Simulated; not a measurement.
## LaMg3 in the BiF3-type structure: a workflow

**What was measured.** From “Magnetic properties of the heavy fermion antiferromagnet CeMg3”, 2010, arxiv:1011.5414, for a bulk crystal of LaMg3: lattice constant a 7.468 Å.

The results are compared with them further down.

Level of theory: DFT, PBEsol, scalar-relativistic, no spin polarisation; plane waves to 420 eV with PAW datasets, Γ-centred 8×8×8 mesh, 0.05 eV Gaussian smearing; PAW files: the program's generated set soft_2.

The compound is reported in the structure type of the start.

Starting cell:

```
La Mg
1.0
     0.00000    3.75895    3.75895
     3.75895    0.00000    3.75895
     3.75895    3.75895    0.00000
La Mg
1 3
Direct
  0.00000 0.00000 0.00000
  0.50000 0.50000 0.50000
  0.25000 0.25000 0.25000
  0.75000 0.75000 0.75000
```

The first steps of the search for zero pressure:

| run | level | k-mesh | kind | V (Å³/atom) | P (GPa) | gap on the mesh (eV) |
| --- | --- | --- | --- | --- | --- | --- |
| 1 | PBEsol | 8×8×8 | fixed cell | 26.56 | -1.3 | metal |
| 2 | PBEsol | 8×8×8 | fixed cell | 26.33 | -1.0 | metal |

**Question.** At which volume does PBEsol reach zero pressure?

**Answer.** 25.64 Å³/atom, about 3.5 % under the start.

The steps that followed:

| run | level | k-mesh | kind | V (Å³/atom) | P (GPa) | E − E(final) (meV/atom) | gap on the mesh (eV) |
| --- | --- | --- | --- | --- | --- | --- | --- |
| 3 | PBEsol | 8×8×8 | fixed cell | 25.64 | 0.0 | 0.0 | metal |

The cell is relaxed to zero pressure at this level.

The final structure (symmetry read at 0.01 Å). Symmetry: Fm-3m, No. 225, cubic system. The conventional cell has a = 7.430 Å, b = 7.430 Å, c = 7.430 Å, α = 90.00°, β = 90.00°, γ = 90.00°. La (site symmetry m-3m) is surrounded by 8 Mg at 3.22 Å. Around Mg (site symmetry m-3m) lie 8 Mg at 3.22 Å. Mg (site symmetry -43m) has 4 La at 3.22 Å and 4 Mg at 3.22 Å as nearest neighbours. (Neighbours are counted to 15 % beyond the shortest distance.)

- At the final geometry the gap, band path included, is zero (metallic).
- The equation of state gives B0 = 39 GPa and B0′ = 3.5.
- Against the elements' standard states, run alike and uncorrected, the formation energy is -0.13 eV/atom.

**What lies behind the numbers.**

The calculation's cell holds 41 valence electrons, an odd number. Without magnetic order each band takes two, so one stays part-filled and the crystal must be a metal. (Only strong correlation, outside this picture, could make a Mott insulator of it.)

**Against experiment.** A measured lattice constant a of LaMg3 is 7.468 Å (“Magnetic properties of the heavy fermion antiferromagnet CeMg3”, 2010, arxiv:1011.5414); the calculated 7.430 Å misses it by -0.5 %. The calculation is for a static lattice, without zero-point motion or thermal expansion.

No spin–orbit coupling, a notable omission for heavy elements.

Time and hardware: 8 of the runs behind this (PBEsol single point; inputs of 4 atoms) took 2.1 to 12 s of wall time each (median 2.2 s), on 4 threads (processor not recorded). The program was a development build.
